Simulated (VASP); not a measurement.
## LiAlO2: equation of state with PBE

Crystal: LiAlO2.

```xyz
4
Lattice="1.3966 0.8063 4.7057 -1.3966 0.8063 4.7057 0.0000 -1.6127 4.7057" Properties=species:S:1:pos:R:3 pbc="T T T"
Al    0.0000    0.0000    7.0585
O     0.0000    0.0000   10.7486
O     0.0000    0.0000    3.3684
Li    0.0000    0.0000    0.0000
```

The cell comes from a database or a generator and needn't be the stable form of this composition.

```
Program             : VASP 6.6.1
Task                : equation of state
Functional          : PBE
Potentials or basis : VASP PAW PBE potentials, release 64 (Al, O, Li_sv)
Cutoff              : 520 eV
k mesh              : 11 × 11 × 11
Occupations         : fermi-dirac, width 0.05 eV
Spin                : no spin polarisation
```

| Property | Result |
| --- | --- |
| Equilibrium volume | 8.26 Å³/atom |
| Bulk modulus at fixed shape and positions | 179 GPa |
| Pressure derivative of the bulk modulus | 4.0 |

Energy against volume, from the lowest point:
```csv
volume (Å³/atom),energy (meV/atom)
7.472,49.23
7.631,30.22
7.790,16.26
7.949,6.84
8.108,1.54
8.267,0.00
8.426,1.85
```

All runs of the series together: 17 min on 1 thread of Intel(R) Xeon(R) Platinum 8488C (Sapphire Rapids), with other jobs on the host.

Caveat: the cutoff is under 1.25 times the usual one of these potentials, so pressure, stress and relaxed cells hold a basis-set (Pulay) error; the cell was scaled at fixed shape and fractional positions, which overstates the stiffness of a crystal with free parameters, most of all of layers and chains.
